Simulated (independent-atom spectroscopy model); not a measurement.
## Microprobe k-ratios of K₂PdCl₄

Material: K₂PdCl₄, density 2.668 g/cm³ (from a cell in the Crystallography Open Database). Simulated microprobe data: single-scattering Monte Carlo (8000 tracks, Dirac elastic cross sections, Joy-Luo stopping), k-ratios against notional pure-element standards, absorption on the way out, no fluorescence or Coster-Kronig feeding. H to Be give no line.

Beam 10 keV at normal incidence, take-off angle 40°.

| line | mass share (%) | k-ratio | k / mass fraction | escaping fraction | mean depth (nm) |
| --- | --- | --- | --- | --- | --- |
| K Kα | 24.0 | 0.234 | 0.98 | 0.90 | 270 |
| Pd Lα | 32.6 | 0.265 | 0.81 | 0.90 | 290 |
| Cl Kα | 43.5 | 0.453 | 1.04 | 0.95 | 290 |

Run: 0.43 s of CPU time on 1 thread of Intel(R) Xeon(R) Processor @ 2.60GHz (shared host), peak memory 0.87 GiB. The time includes the standards where they had not yet been cached.
